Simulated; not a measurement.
# NiO2: the effect of functional

NiO2:

```xyz
3
Lattice="2.4048 -1.3880 0.0000 2.4048 1.3880 0.0000 -1.5856 0.0000 4.4641" Properties=species:S:1:pos:R:3 pbc="T T T"
Ni    0.0000    0.0000    0.0000
O     0.0408    0.0000    3.4329
O     3.1831    0.0000    1.0312
```

The cell isn't the ideal one: volume scaled by 0.96.

Alike in all runs:

| Quantity | Value |
| --- | --- |
| Program | unnamed code |
| Task | single point |
| Potentials or basis | all-electron LAPW, scalar-relativistic |
| Basis error allowed | 0.002 eV/atom |
| k mesh | 11 × 11 × 6 |
| Occupations | fermi-dirac, width 0.05 eV |
| Spin | collinear spin, ferromagnetic start |
| Starting moments | [1.0, 0.0, 0.0] μB |

```tsv
functional	cutoff	gap on the mesh (eV)	pressure (GPa)	largest force (eV/Å)
LDA	429 eV (chosen from the basis error)	?	?	?
PBEsol	429 eV (chosen from the basis error)	0.72	-11.1	1.73
r2SCAN	430 eV (chosen from the basis error)	1.19	-11.8	1.83
```

What does the run with functional LDA give?

gap on the mesh 0.65 eV; pressure -17.8 GPa; largest force 2.06 eV/Å.

Caveats: an odd mesh through Γ misses points on the zone boundary, where band edges often lie; forces of over 1 eV/Å show positions far from the minimum, so gaps and moduli don't describe the material at rest; the starting moments weren't kept.

Wall time of the runs with 3 atoms in the input: PBEsol single point, 54 s; LDA single point, 73 s; r2SCAN single point, 86 s. They ran on 4 threads of Intel Xeon at 2.7 GHz. The times give a sense of scale, and aren't a controlled comparison. The hosts were shared with other jobs. The program was a development build.
